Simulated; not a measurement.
## Structure relaxation of Sr₂ZnMoO₆

Method: DFT PBE, scalar-relativistic, plane waves, PAW. Cutoff 420 eV, Γ-centred k mesh, Gaussian smearing, no spin polarisation in the final step.

This is the end of a relaxation of cell and atoms.

```xyz
10
Lattice="0.0000 4.0034 4.0034 4.0034 0.0000 4.0034 4.0034 4.0034 0.0000" Properties=species:S:1:pos:R:3 pbc="T T T"
Sr    2.0017    2.0017    2.0017
Sr    6.0051    6.0051    6.0051
Zn    4.0034    4.0034    4.0034
Mo    0.0000    0.0000    0.0000
O     1.9210    4.0034    4.0034
O     4.0034    1.9210    4.0034
O     6.0858    4.0034    4.0034
O     4.0034    6.0858    4.0034
O     4.0034    4.0034    1.9210
O     4.0034    4.0034    6.0858
```

Formation energies are uncorrected and refer to the elements' standard structures at the same level (O₂ as a molecule).

Task: What space group does it have?

Result: Fm-3m (No. 225). Conventional cell: a = 8.007 Å. Sr has 12 O at 2.83 Å; around Zn lie 6 O at 2.08 Å; around Mo lie 6 O at 1.92 Å; around O lie 1 Mo at 1.92 Å and 1 Zn at 2.08 Å.

Task: How far does it lie from the elements in energy?

Result: -2.323 eV/atom.

Task: Is it a metal?

Result: No, the gap on the 6×6×6 mesh is 2.14 eV.

The final run used a 6×6×6 mesh on its 10-atom cell and 0.02 eV smearing.

Cost: 3 runs of about 0.62 core-minutes in all, on Intel Xeon Platinum 8488C (Sapphire Rapids) (shared hosts).